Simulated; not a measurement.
# Symmetry broken, then relaxed in HfN

Computed with DFT PBE, scalar-relativistic, plane waves, PAW. The runs took a 420 eV cutoff, a Γ-centred 12×12×12 mesh and Gaussian smearing (0.15 eV). Spin–orbit coupling is left out, which can shift energies with elements as heavy as these. No spin polarisation. Energies are free energies at this smearing, counted from the undisturbed cell; pressure is positive in compression.

The starting cell (relaxed at this level):

```
CELL_PARAMETERS angstrom
0.00000 2.27390 2.27390
2.27390 0.00000 2.27390
2.27390 2.27390 0.00000
ATOMIC_POSITIONS crystal
Hf 0.00000 0.00000 0.00000
N 0.50000 0.50000 0.50000
```

The atoms are displaced (Å, in the unstrained cell):

| atom | ux | uy | uz |
| --- | --- | --- | --- |
| Hf1 | 0.037 | -0.092 | 0.012 |
| N2 | -0.037 | 0.092 | -0.012 |

The atoms are then relaxed in that fixed cell.

Does the relaxation return to the undisturbed structure?

Yes (up to a choice of domain or origin): same space group and volume, and an energy 0.0 meV/atom from it. The disturbance itself cost 111.3 meV/atom. The final space group reads Fm-3m (tolerance 0.05 Å) and the volume changes by 0.00 %.

Final structure:

```yaml
crystal:
  lattice:
    - [0.00000, 2.27390, 2.27390]
    - [2.27390, 0.00000, 2.27390]
    - [2.27390, 2.27390, 0.00000]
  atoms:
    - { symbol: Hf, position: [0.99994, 0.00004, 0.99991] }
    - { symbol: N, position: [0.50006, 0.49996, 0.50009] }
```

The relaxation, step by step (energy from the first step):

```tsv
step	ΔE (meV/atom)	largest force component (eV/Å)	pressure (GPa)
1	0.0	2.109	n/a
2	-94.9	0.822	n/a
3	-111.3	0.008	n/a
4	-111.3	0.007	n/a
```

Wall time of the runs with 2 atoms in the input, where recorded: PBE single point (2 runs), 4 to 36 s each; PBE relaxation, 2.5 min. They ran on one thread of Intel Xeon Platinum 8488C (Sapphire Rapids). Launch command: `dft run input.yaml --threads 1 --pin off --max-ram 2560MiB --backend cpu --events-out ev --progress --plain --runs-dir out`. Each time covers all that its run computed. The hosts were shared, so the times are rough. The program was a development build.
